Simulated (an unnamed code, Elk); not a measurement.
Code against code: TaRu (P4/mmm)

```
Ta Ru
1.0
     3.05300    0.00000    0.00000
     0.00000    3.05300    0.00000
     0.00000    0.00000    3.38900
Ta Ru
1 1
Direct
  0.50000 0.50000 0.50000
  0.00000 0.00000 0.00000
```

Cell and positions are as listed in the database, not relaxed. Both programs use PBEsol, scalar-relativistic bands, a 10×10×8 mesh for the density and a 16×16×16 mesh for the levels. Elk 11.2.3 with local patches: APW+lo, RKmax 7.5, extra and conduction local orbitals on the fine mesh. The unnamed code: LAPW with a basis error target of 1 meV/atom.

**Question.** How do the interband spectra along x compare, as means of ε₂ over windows of 3 eV (independent particles; Gaussian lines of σ = 0.15 eV in the unnamed code, Lorentzian lines of half width 0.14 eV in Elk)?

**Answer.** 

```json
{"window (eV)": "3 to 6", "Elk": "15.88", "unnamed code": "16.25", "unnamed code/Elk": "1.02"}
{"window (eV)": "6 to 9", "Elk": "4.96", "unnamed code": "4.76", "unnamed code/Elk": "0.96"}
{"window (eV)": "9 to 12", "Elk": "2.76", "unnamed code": "2.71", "unnamed code/Elk": "0.98"}
{"window (eV)": "12 to 15", "Elk": "2.23", "unnamed code": "2.21", "unnamed code/Elk": "0.99"}
{"window (eV)": "15 to 18", "Elk": "2.25", "unnamed code": "2.30", "unnamed code/Elk": "1.02"}
```

Lorentzian tails move some weight between windows, most of all next to a gap or a strong peak.

**Question.** And the Drude plasma energy along x?

**Answer.** Elk's sum at the mesh points (smearing 0.14 eV) gives 6.58 eV, the unnamed code's at the mesh points (smearing 0.027 eV) 6.98 eV, and a sum over the unnamed code's slopes with each state quadratic over its cell 6.77 eV. Sums at mesh points hang on mesh and smearing, so their spread is mostly sampling and not basis.

Keep in mind: no spin-orbit coupling on heavy atoms; these sums move with the mesh, by several per cent and more for small sheets.

Wall-clock times with 2 atoms in the input: PBEsol band structure in the unnamed code, 2.7 min, on one thread of Intel Xeon 6975P-C (Granite Rapids). Each time covers all that its run computed. The hosts were shared with other jobs. The unnamed code was a development build.
